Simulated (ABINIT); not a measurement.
Input of an ABINIT 10.8.3 (patched build) run:

Contents of run.abi:

```
# Datasets: one volume each
ndtset 7
getwfk -1
scalecart1 3*0.9795861087
scalecart2 3*0.9864848297
scalecart3 3*0.9932883884
scalecart4 3*1.0000000000
scalecart5 3*1.0066227096
scalecart6 3*1.0131594038
scalecart7 3*1.0196128224

# Pseudopotentials
pp_dirpath "./"
pseudos "Au.GGA_PBE-JTH.xml, In.GGA_PBE-JTH.xml"

# Structure
acell 3*1.0 Angstrom
rprim
     0.0000000000     3.2510000000     3.2510000000
     3.2510000000     0.0000000000     3.2510000000
     3.2510000000     3.2510000000     0.0000000000
ntypat 2
znucl 79 49
natom 3
typat 1 2 2
xred
     0.0000000000     0.0000000000     0.0000000000
     0.7500000000     0.7500000000     0.7500000000
     0.2500000000     0.2500000000     0.2500000000

# Plane-wave basis
ecut 22.0
pawecutdg 44.0
pawxcdev 0

# k points
kptopt 1
ngkpt 7 7 7
nshiftk 1
shiftk 0.0 0.0 0.0

# Exchange and correlation
ixc -116133

# Bands and occupations
nband 23
occopt 3
tsmear 0.00183747

# SCF cycle
nstep 100
tolvrs 1.0e-9

# Output
iomode 3
prtwf 1
prtden 0
prteig 0
prtebands 0
enunit 1
```

Potentials or basis: JTH PAW PBE v2.0.

Command:

```console
$ abinit run.abi > log 2>&1
```

(1) Estimate the equilibrium volume.

(2) What does it give for the pressure derivative of the bulk modulus?

Answers

(1) 23.43 Å³/atom.

(2) 6.7 (rough: it moves with the points fitted).

Caveat: pressures at fixed basis lie under the slope of the energies; the PAW data sets were made with another functional, which shifts forces and pressure a little.

Timing: the PBEsol equation of state behind this (3 atoms in its input) took 7.9 min (wall time) on one thread of Arm Neoverse V1. The host was shared with other jobs, which can slow a run.
